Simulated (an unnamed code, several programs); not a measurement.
LiF (started from an entry of an open crystallographic database), relaxed with r2SCAN in the unnamed code (plane waves, PAW): it is cubic, Fm-3m (No. 225); a = 3.990 Å in the conventional setting, 7.94 Å³ an atom. Li is surrounded by 6 F at 1.99 Å; F is surrounded by 6 Li at 1.99 Å. The cell was then scaled with its shape and fractional coordinates held. Calculated for a static, non-magnetic cell.

```tsv
V (Å³/atom)	E (meV/atom)
7.462	7.78
7.700	1.88
7.939	0.00
8.415	6.16
```

Q: Pass a cubic E = c₀ + c₁u + c₂u² + c₃u³, with u = V − 7.879 Å³, through these points.

A: c₀ = 0.12, c₁ = -3.904, c₂ = 31.892, c₃ = -6.6932 (meV and Å³).

Q: Where is the minimum, and what bulk modulus follows?

A: dE/du = 0 at u = +0.062, so V₀ = 7.94 Å³. B = V₀ d²E/dV² = 7.94 × (2c₂ + 6c₃u) = 7.94 × 61.277 = 487 meV/Å³, and 1 meV/Å³ is 0.16022 GPa: 78 GPa. A third-order Birch-Murnaghan fit to all five points gives 7.94 Å³ and 77 GPa.

Q: Predict the energy and the pressure at the withheld volume, 8.177 Å³.

A: With u = +0.298: E ≈ 1.61 meV and P = −dE/dV ≈ -2.13 GPa. The run gives 1.60 meV and, from its stress, -2.13 GPa.

Time and hardware: 5 of the runs behind this (r2SCAN single point; inputs of 2 atoms) took 0.95 to 0.97 s of wall time each (median 0.96 s), on 2 threads of Arm Neoverse V1. The hosts were shared, so the times are rough. The unnamed code was a development build.
